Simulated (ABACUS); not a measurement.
# Mg2Ge (Fm-3m) in ABACUS: single point with PBEsol

Aim: the single point of Mg2Ge with PBEsol.

Program: ABACUS 3.10.1. These are calculated values, not measurements. Logs are shortened: lines on timing, memory, paths and dates and some standing lists are left out, and cuts for length are marked.

**1. Starting point**

The structure is cubic, space group Fm-3m (No. 225). The conventional cell has a = 6.378 Å, b = 6.378 Å, c = 6.378 Å, α = 90.00°, β = 90.00°, γ = 90.00°. Around Ge (site symmetry m-3m) lie 8 Mg at 2.76 Å. Mg (site symmetry -43m) is surrounded by 4 Ge at 2.76 Å.

**2. Single point, PBEsol**

INPUT

```
INPUT_PARAMETERS
suffix              Mg2Ge
calculation         scf
basis_type          pw
pseudo_dir          ./
symmetry            1
dft_functional      pbesol
ecutwfc             84
pseudo_rcut         7
nspin               1
nbands              27
ks_solver           dav
smearing_method     fd
smearing_sigma      0.00367493
scf_thr             1e-08
scf_nmax            100
mixing_type         broyden
mixing_beta         0.7
cal_force           1
cal_stress          1
out_chg             1
kpar                4
```

STRU

```
ATOMIC_SPECIES
Ge 72.6300 Ge_ONCV_PBE-1.2.upf
Mg 24.3050 Mg_ONCV_PBE-1.2.upf

LATTICE_CONSTANT
8.5225269673

LATTICE_VECTORS
0.0000000000 0.7071067812 0.7071067812
0.7071067812 0.0000000000 0.7071067812
0.7071067812 0.7071067812 0.0000000000

ATOMIC_POSITIONS
Cartesian

Ge
0.0
1
0.0000000000 0.0000000000 0.0000000000 1 1 1

Mg
0.0
2
1.0606601718 1.0606601718 1.0606601718 1 1 1
0.3535533906 0.3535533906 0.3535533906 1 1 1
```

KPT

```
K_POINTS
0
Gamma
6 6 6 0 0 0
```

Potentials or basis: SG15 ONCV 1.2 PBE, plane waves.

On the command line:

```
OMP_NUM_THREADS=1 mpirun -np 4 abacus > log
```

running log:

```text
ABACUS v3.10.1

               Atomic-orbital Based Ab-initio Computation at UStc

 ------------------------------------------------------------------------------------

 READING GENERAL INFORMATION
                           global_out_dir = OUT.Mg2Ge/
                           global_in_card = INPUT
                               pseudo_dir = ./
                              orbital_dir =
                                    DSIZE = 4
                                    GSIZE = 1

 READING UNITCELL INFORMATION
                                    ntype = 2
                  lattice constant (Bohr) = 8.52253
              lattice constant (Angstrom) = 4.50993

 READING ATOM TYPE 1
                               atom label = Ge
                      L=0, number of zeta = 1
                      L=1, number of zeta = 1
                      L=2, number of zeta = 1
             number of atom for this type = 1

 READING ATOM TYPE 2
                               atom label = Mg
                      L=0, number of zeta = 1
                      L=1, number of zeta = 1
                      L=2, number of zeta = 1
             number of atom for this type = 2

                        TOTAL ATOM NUMBER = 3
CARTESIAN COORDINATES ( UNIT =       8.522526967300 Bohr ).
    atom                   x                   y                   z     mag                  vx                  vy                  vz
tauc_Ge1            0.0000000000        0.0000000000        0.0000000000  0.0000        0.0000000000        0.0000000000        0.0000000000
tauc_Mg1            1.0606601718        1.0606601718        1.0606601718  0.0000        0.0000000000        0.0000000000        0.0000000000
tauc_Mg2            0.3535533906        0.3535533906        0.3535533906  0.0000        0.0000000000        0.0000000000        0.0000000000

                          Volume (Bohr^3) = 437.714
                             Volume (A^3) = 64.8624

 Lattice vectors: (Cartesian coordinate: in unit of a_0)
                   +0           +0.707107           +0.707107
            +0.707107                  +0           +0.707107
            +0.707107           +0.707107                  +0
 Reciprocal vectors: (Cartesian coordinate: in unit of 2 pi/a_0)
            -0.707107           +0.707107           +0.707107
            +0.707107           -0.707107           +0.707107
            +0.707107           +0.707107           -0.707107
 The esolver type has been set to : ksdft_pw

                PAO radial cut off (Bohr) = 7

 Read in pseudopotential file is Ge_ONCV_PBE-1.2.upf
                     pseudopotential type = NC
          exchange-correlation functional = PBE
                 nonlocal core correction = 0
                        valence electrons = 14
                                     lmax = 2
                           number of zeta = 0
                     number of projectors = 6
                           L of projector = 0
                           L of projector = 0
                           L of projector = 1
                           L of projector = 1
                           L of projector = 2
                           L of projector = 2
 XC functional updated to : pbesol
          exchange-correlation functional = PBESOL
                PAO radial cut off (Bohr) = 7
[... 143 lines left out ...]

 PARALLEL PW FOR WAVE FUNCTIONS
     PROC   COLUMNS(POT)             PW
        1            463           6615
 --------------- sum -------------------
        1            463           6615

 SETUP NONLOCAL PSEUDOPOTENTIALS IN PLANE WAVE BASIS
 Ge non-local projectors:
 projector 1 L=0
 projector 2 L=0
 projector 3 L=1
 projector 4 L=1
 projector 5 L=2
 projector 6 L=2
 Mg non-local projectors:
 projector 1 L=0
 projector 2 L=0
 projector 3 L=1
 projector 4 L=1
      TOTAL NUMBER OF NONLOCAL PROJECTORS = 34

 Init Non-Local PseudoPotential table :
 Init Non-Local-Pseudopotential done.

                                     npwx = 5769

 -------------------------------------------
[... 5 lines left out ...]

 Notice: Threshold on eigenvalues was too large.
 hsover_error=0.34 > DRHO=0.130614
 Origin diag ethr = 0.01
 New diag ethr = 0.00038416

 Density error is 0.126469217555
                          Error Threshold = 0.000384160145387
----------------------------------------------------------
     Energy           Rydberg                 eV
----------------------------------------------------------
 E_KohnSham     -358.2707008721      -4874.5229583145
 E_Harris       -359.2640866412      -4888.0386650859
 E_Fermi        0.5776103417         7.8587918708
----------------------------------------------------------
[... 63 lines left out ...]
 Density error is 2.03901553929e-09
                          Error Threshold = 5.61701830715e-11
----------------------------------------------------------
     Energy           Rydberg                 eV
----------------------------------------------------------
 E_KohnSham     -358.2892659885      -4874.7755496814
 E_KS(sigma->0) -358.2891989248      -4874.7746372332
 E_Harris       -358.2893947175      -4874.7773011287
 E_band         -59.2336540135       -805.9152079445
 E_one_elec     -214.4429101479      -2917.6454737133
 E_Hartree      106.7361124717       1452.2193119835
 E_xc           -44.6001379050       -606.8160070933
 E_Ewald        -205.9821962800      -2802.5315559619
 E_entropy(-TS) -0.0001341274        -0.0018248964
 E_descf        0.0000000000         0.0000000000
 E_exx          0.0000000000         0.0000000000
 E_Fermi        0.5984989295         8.1429956874
----------------------------------------------------------

 charge density convergence is achieved
 final etot is -4874.7755497 eV
 EFERMI = 8.1429956874 eV

 STATE ENERGY(eV) AND OCCUPATIONS    NSPIN == 1
 1/4 kpoint (Cartesian) = 0.0000 0.0000 0.0000 (5769 pws)
       1       -67.7906     0.00925926
       2       -67.7876     0.00925926
       3       -34.5456     0.00925926
       4       -34.5456     0.00925926
       5       -34.5456     0.00925926
       6       -34.5315     0.00925926
[... 106 lines left out ...]
      26        16.9428    1.36175e-78
      27        18.1910        0.00000

------------------------------------------------------------------------------------------
 TOTAL-FORCE (eV/Angstrom)
------------------------------------------------------------------------------------------
                       Ge1         0.0000000000         0.0000000000         0.0000000000
                       Mg1         0.0000000000         0.0000000000         0.0000000000
                       Mg2         0.0000000000         0.0000000000         0.0000000000
------------------------------------------------------------------------------------------

----------------------------------------------------------------
 TOTAL-STRESS (KBAR)
----------------------------------------------------------------
        -3.6395759014         0.0000000000        -0.0000000000
         0.0000000000        -3.6395759014        -0.0000000000
         0.0000000000        -0.0000000000        -3.6395759014
----------------------------------------------------------------
 TOTAL-PRESSURE: -3.639576 KBAR

 --------------------------------------------
 !FINAL_ETOT_IS -4874.7755496813879290 eV
 --------------------------------------------
```

Wall time 6.2 s (4 MPI ranks of AMD EPYC 9R45 (Zen 5), shared host); peak memory 0.52 GiB.

Results:

```yaml
Free_energy: -4874.7755 eV
Pressure: -0.4 GPa
Band_gap_on_the_k_mesh: 0.10 eV, indirect (least direct gap 1.04 eV)
```

Caveat: the potentials were made for another functional, which shifts forces and pressure. A k mesh can miss the band edges.
